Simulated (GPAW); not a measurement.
Runs of GPAW 26.7.0 on Be. The structure is hexagonal, space group P6_3/mmc (No. 194). Conventional cell: a = 2.285 Å, b = 2.285 Å, c = 3.584 Å, α = 90.00°, β = 90.00°, γ = 120.00°. Be (site symmetry -6m2) has 12 Be at 2.23 to 2.29 Å as nearest neighbours. 

| task | level | potentials or basis | spin | fixed moment (μB) | cell | k mesh | smearing | band path | band points | older calculator (legacy_gpaw) | optimizer | fmax | gap on the mesh (eV) | pressure (GPa) | relaxed volume (Å³/atom) |
| --- | --- | --- | --- | --- | --- | --- | --- | --- | --- | --- | --- | --- | --- | --- | --- |
| band structure | PBEsol | PAW data sets generated in the run's folder for this functional, pw | off | - | as given | 11 × 11 × 6 | fermi-dirac 0.05 eV | GMKGALHA,LM,KH | 100 | - | - | - | - | -4.0 | - |
| band structure | LDA | PAW data sets generated in the run's folder for this functional, pw | off | - | as given | 11 × 11 × 6 | fermi-dirac 0.05 eV | GMKGALHA,LM,KH | 60 | - | - | - | - | (b) | - |
| single point | RPBE | the program's PAW data sets (release 1.2.1) made for this functional, pw | off | - | as given | 13 × 13 × 8 | gaussian 0.02 eV | - | - | - | - | - | none | 1.9 | - |
| single point | PBE | GPAW PAW data sets (gpaw-data 1.2.1), pw | off | - | as given | 13 × 13 × 8 | gaussian 0.1 eV | - | - | - | - | - | none | -1.3 | - |
| relaxation of cell and atoms | PBEsol+D3 | PAW data sets generated in the run's folder for this functional, pw | off | - | relaxed | 11 × 11 × 6 | fermi-dirac 0.05 eV | - | - | - | FIRE | 0.02 eV/Å | none | 0.1 | (a) |
| single point | LDA | the program's PAW data sets (release 1.2.1) made for this functional, pw | off | - | as given | 13 × 13 × 8 | gaussian 0.05 eV | - | - | - | - | - | none | -7.0 | - |
| relaxation of cell and atoms | RPBE+D4 | the program's PAW data sets (release 1.2.1) made for this functional, pw | off | - | relaxed | 11 × 11 × 6 | fermi-dirac 0.05 eV | - | - | - | LBFGS | 0.05 eV/Å | none | 0.1 | 7.91 |
| band structure | PBE | GPAW PAW data sets (gpaw-data 1.2.1), pw | off | - | as given | 11 × 11 × 6 | fermi-dirac 0.05 eV | GMKGALHA,LM,KH | 60 | - | - | - | - | -1.4 | - |
| relaxation of cell and atoms | RPBE+D3 | the program's PAW data sets (release 1.2.1) made for this functional, pw | off | - | relaxed | 11 × 11 × 6 | fermi-dirac 0.05 eV | - | - | - | BFGS | 0.01 eV/Å | none | -0.1 | 7.60 |
| single point | PBE+D4 | GPAW PAW data sets (gpaw-data 1.2.1), pw | collinear, antiferromagnetic start | 1.0 | as given | 13 × 13 × 8 | fermi-dirac 0.1 eV | - | - | - | - | - | - | 9.6 | - |

Alike in all rows: cutoff (eV) 800.

Question: Fill in the values left out.

Answer: (a) 7.53; (b) -8.3.

Caveats: the real-space grid changes only in steps as the cell moves (some runs); pairwise dispersion overbinds metals, which lowers pressure and volume (some runs); the total moment is fixed, so each spin has its own Fermi level (some runs).

A gap of «none» marks a metal or a gap under the smearing width.

Timing: 10 timed runs behind this (inputs of 2 atoms) took 9.3 to 55 s of wall time each (median 16 s), on one thread of Arm Neoverse V1 or Intel Xeon Platinum 8488C (Sapphire Rapids). Among them: PBE band structure, 9.3 s; PBEsol band structure, 13 s; PBE single point, 16 s; RPBE single point, 16 s; RPBE+D4 cell relaxation, 25 s; PBEsol+D3 cell relaxation, 55 s. Each time covers all that its run computed. The hosts were shared with other jobs.
